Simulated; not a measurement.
## CdO: equation of state with PBE

The system is CdO.

```xyz
4
Lattice="0.0000 -2.3481 -2.3481 -2.3481 0.0000 -2.3481 2.3481 2.3481 -4.6963" Properties=species:S:1:pos:R:3 pbc="T T T"
Cd   -0.1597   -0.1324   -4.5763
Cd    0.0683    2.1144   -6.7850
O     0.1940    0.1514   -7.1427
O    -0.1025    0.2148   -2.6293
```

| Quantity | Value |
| --- | --- |
| Program | unnamed code |
| Task | equation of state |
| Functional | PBE |
| Potentials or basis | all-electron LAPW, scalar-relativistic |
| Basis error allowed | 0.001 eV/atom |
| k mesh | 9 × 9 × 5 |
| Occupations | fermi-dirac, width 0.05 eV |
| Spin | no spin polarisation |

```json
{
 "Equilibrium volume": "outside the volumes run"
}
```

Energy against volume, from the lowest point:
| volume (Å³/atom) | energy (meV/atom) |
| --- | --- |
| 12.170 | 253.64 |
| 12.429 | 192.97 |
| 12.688 | 140.65 |
| 12.947 | 95.88 |
| 13.206 | 57.94 |
| 13.465 | 26.18 |
| 13.724 | 0.00 |

All runs of the series together: 33 min on 2 threads of Arm Neoverse V1, on a shared host.
